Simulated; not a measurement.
# LuC2 (Immm): a series of runs, part 2 of 2

Earlier steps stand in the parts before.

**5. Single point, HSE06 form with a typed share of exact exchange**

Input file input.yaml:

```yaml
crystal:
  lattice:
    - [-1.7780461642, 2.3367538595, 2.431506]
    - [1.7780461642, -2.3367538595, 2.431506]
    - [1.7780461642, 2.3367538595, -2.431506]
  atoms:
    - { symbol: Lu, position: [0.0, 0.0, 0.0] }
    - { symbol: C, position: [0.359785, 0.5, 0.859785] }
    - { symbol: C, position: [0.640215, 0.5, 0.140215] }
hamiltonian:
  xc: { exchange: pbe, correlation: pbe, exx: { coeff: 0.5, omega: 0.2 } }
  pseudopotentials: { kind: paw }
kpoints:
  mp_grid: { grid: [5, 5, 5] }
scf:
  occupations: { method: fermi_dirac, width: 0.05 }
output:
  forces: true
  stress: true
  eigenvalues: true
```

Potentials or basis: built-in PAW.

Run with:

```
$ dft run input.yaml --threads 2 --pin off --max-ram 5632MiB --backend cpu --events-out ev --progress --plain --runs-dir out
```

Standard output:

```text
Warning: output.stress: scf.convergence.dr2_threshold = 1e-7 eV (the SCF's general default) is looser than the 3e-10 eV advised for a printed stress (1e-10 eV for each atom of the cell: 3). What an SCF threshold leaves in a stress goes as its square root, and in the free energy as the threshold itself, and one threshold admits the most on a small cell: of the crystals measured, under no hybrid functional and no lock of the moments, on runs that ended without the residual-converged pass, on stresses that held no estimate of that error, the worst erred by over 100 MPa in a component at 1e-7 eV an atom and by under 5 at 1e-10. Set scf.convergence.dr2_threshold to 3e-10 eV or tighter. The threshold is an SCF's pass mark: one that does not reach it within its budget of iterations ends unconverged, or closes short of it on a stop that the run arms, and scf.convergence.dr2_threshold's page says what that costs each kind of run
Warning: output.stress: scf.exx.energy_threshold = 1e-6 eV is looser than the 3e-8 eV advised for a stress under a hybrid functional (1e-8 eV for each atom of the cell: 3). Every SCF of the exchange loop can meet its threshold on dr2 while the loop round them stops early: no threshold on dr2 bounds what that leaves in the stress. Set scf.exx.energy_threshold to 3e-8 eV or tighter. The threshold is the loop's pass mark: a loop that does not reach it within its budget of cycles ends unconverged, and scf.exx.energy_threshold's page has the law
Warning: RAYON_NUM_THREADS=2 ignored (pool sized by the plan → 2); use --threads N
Engine: dft, aarch64-unknown-linux-gnu
Pseudopotentials: kind: paw
Pseudopotential: Lu, paw, valence charge 25, recommended cutoff 420 eV (normal), Lu.paw
Pseudopotential: C, paw, valence charge 4, recommended cutoff 420 eV (normal), C.paw
Functional definition: unnamed
  parameter a_1 = 0.5
  parameter omega_1 = 0.2/angstrom
  exchange = pbe_x + (-a_1)*pbe_x_sr(omega_1) + a_1*exact_x_sr(omega_1)
  correlation = pbe_c
Crystal: 3 atoms, lattice volume = 40.410 Å³
Basis set: ecut = 420 eV, 807 PW (Γ), exchange–correlation on 54×54×54 points (8 copies of the dense FFT grid, shifted against one another)
Bands: 21, of which v1, the nominal top of the filled ones, is band 17 counted from 1 (16 counted from 0)
Symmetry: 8 space group operations
Space group: Immm (ITA 71), of the structure as read, at distance tolerance 3.4e-5 Å
k-points: 27 of 125
Non-local potential: Lu, projectors of the file, l = 0: 3, l = 1: 2, l = 2: 2, l = 3: 3
Non-local potential: C, projectors of the file, l = 0: 2, l = 1: 2, l = 2: 1
PAW form: soft (Blöchl's): semilocal exchange-correlation on the pseudo side does not see the compensation charge
PAW frozen core: Lu, regenerated for the run's functional, and the local potential with it (the file was generated under x = pbe(κ = 0.804, μ = 0.2195149727645171), c = pbe(β = 0.06672455060314922))
PAW frozen core: C, regenerated for the run's functional, and the local potential with it (the file was generated under x = pbe(κ = 0.804, μ = 0.2195149727645171), c = pbe(β = 0.06672455060314922))
PAW one-centre angular grid: Lu, 590 points (default); XC on 96 Gauss nodes
PAW one-centre angular grid: C, 110 points (default); XC on 64 Gauss nodes
Initial density: superposition of atomic densities (neutral atoms: chi_scale 0, normalization atom), corrected by the library's trained network
Initial wavefunctions: pseudopotential atomic-orbital guess
Functional: x = pbe(κ = 0.804, μ = 0.2195149727645171), c = pbe(β = 0.06672455060314922), warm-up for x = pbe(κ = 0.804, μ = 0.2195149727645171) + 0.5 (exact − pbe) at short range (hse, ω = 0.2 Å⁻¹), c = pbe(β = 0.06672455060314922)
[... 65 lines left out ...]
Free energy (F): -15234.321240 eV
Frozen-core exchange: fock
Harris-Foulkes:  -15234.321240 eV  (|F-HF|=1.49e-10)
Internal energy: -15234.314103 eV  (E = F + TS)
E sigma→0 (E₀):  -15234.317671 eV
Entropy (-TS):   -0.007137 eV (-2.379 meV/atom)
Fermi energy:    14.030635 eV
--- Per-component energies (eV) ---
  E_band       = -113.939367
  E_kinetic    = 587.171948
  E_local      = -7019.787323  (includes V_loc(G=0)·N_el)
  E_nonlocal   = 605.395135
  E_hartree    = 2936.522012
  E_xc         = -187.237282
  E_vxc        = -220.169939  (∫ρ·V_xc dr)
  E_exx        = -249.428166  (= α·E_x^exact, valence–valence)
  E_paw        = -7426.741475  (= ΣΔE_a)
  E_vpaw       = 559.262982  (= ΣTr[D̂ρ^β])
  E_aug_tail   = 0.000057  (compensation charges beyond the density's cutoff)
  E_ewald      = -4483.392159
  E_core_change = 3.183151  (= ΣΔE_core)
  E_smearing   = -0.007137  (= −TS)
  E_closure    = -0.000000  (closes the sum)
  Σ components = -15234.321240   (vs F -15234.321240, Δ=0.00e0)
--- Forces (eV/Å), atoms counted from 1 ---
  atom   1  Lu     0.00000000     0.00000000     0.00000000
  atom   2  C      0.00000000     2.31910540     0.00000000
  atom   3  C      0.00000000    -2.31910540     0.00000000
  max |Σ_I F_I| component: 4.44e-16 eV/Å
--- Stress (GPa, compression-positive) ---
        1.791984       0.000000       0.000000
        0.000000     -12.805991       0.000000
        0.000000       0.000000      -0.651115
  P = ⅓ Tr σ = -3.8884 GPa (-38.884 kbar)
--- Band table (eV; the first three rows and the last of 27) ---
  k-point 0: bands = ["-49.0280", "-17.1161", "-17.0417", "-16.9981", "-6.5356", "2.3326", "2.5142", "2.5208", "2.5680", "2.5772", "2.6059", "2.6149", "4.9370", "6.1016", "9.2354", "9.5029", "10.2606", "13.3631", "17.2435", "17.3013", "19.3782"]
  k-point 1: bands = ["-49.0213", "-17.1836", "-17.0954", "-17.0772", "-6.2076", "2.3540", "2.5253", "2.5360", "2.5656", "2.5749", "2.5872", "2.6014", "3.9940", "6.6973", "8.4924", "8.5541", "11.2289", "15.1475", "17.0523", "18.4150", "19.9213"]
  k-point 2: bands = ["-49.0103", "-17.3950", "-17.1336", "-17.1327", "-5.8760", "2.4145", "2.5415", "2.5512", "2.5548", "2.5786", "2.5965", "2.6005", "3.9591", "6.9418", "7.7519", "8.1617", "11.1411", "14.7163", "19.0578", "20.0743", "20.5796"]
  k-point 26: bands = ["-49.0079", "-17.3172", "-17.2729", "-17.2085", "-5.6905", "2.3951", "2.5284", "2.5735", "2.5784", "2.5886", "2.5920", "2.6105", "3.9129", "6.5923", "6.7468", "7.4349", "16.5025", "16.7955", "17.0148", "18.9647", "21.0986"]
```

It took 26 s on 2 threads of Arm Neoverse V2, shared host; peak memory 1 GiB.

What came out:

```yaml
Free_energy: -15234.3212 eV
Pressure: -3.9 GPa
Largest_force: 2.319 eV/Å
Band_gap_on_the_k_mesh: none (metal or under the smearing width)
```

Forces in eV/Å, atoms in the order of the input:
```
Lu   0.000  0.000  0.000
C    0.000  2.319  0.000
C    0.000 -2.319  0.000
```

Stress tensor (GPa, compression positive):
```
  1.79   0.00   0.00
  0.00 -12.81   0.00
  0.00   0.00  -0.65
```

Levels at points of the mesh, in eV from the Fermi level:
```
           k point  band 14  band 15  band 16  band 17  band 18  band 19  band 20  band 21
(0.00, 0.00, 0.00)    -7.93    -4.80    -4.53    -3.77    -0.67     3.21     3.27     5.35
```

Caveat: the k mesh is coarse (spacing up to 0.44 Å⁻¹), so the values aren't converged, least of all with exact exchange; the PAW data sets come from PBE, with cores solved anew for the run's functional, which leaves a small shift of forces and pressure; forces of over 1 eV/Å show positions far from the minimum, so gaps and moduli don't describe the material at rest; the thresholds are loose for stress.

**6. Summary**

| share of exact exchange | gap on the mesh (eV) | pressure (GPa) | largest force (eV/Å) |
| --- | --- | --- | --- |
| 0.25 | none | -2.0 | 1.35 |
| 0.3 | none | -2.4 | 1.57 |
| 0.4 | none | -3.2 | 1.96 |
| 0.5 | none | -3.9 | 2.32 |

Alike in all rows: task single point; level HSE06 form with a typed share of exact exchange; potentials or basis built-in PAW; no spin polarisation; cell as given; k mesh 5 × 5 × 5; cutoff (eV) 420; smearing fermi-dirac 0.05 eV; the mesh is coarse, so values aren't converged.

Caveats: all runs use coarse meshes; the PAW data sets come from PBE, with cores solved anew for the run's functional, which leaves a small shift of forces and pressure; forces of over 1 eV/Å show positions far from the minimum, so gaps and moduli don't describe the material at rest; the thresholds are loose for stress.

Absolute energies hang on the potentials; compare differences alone.
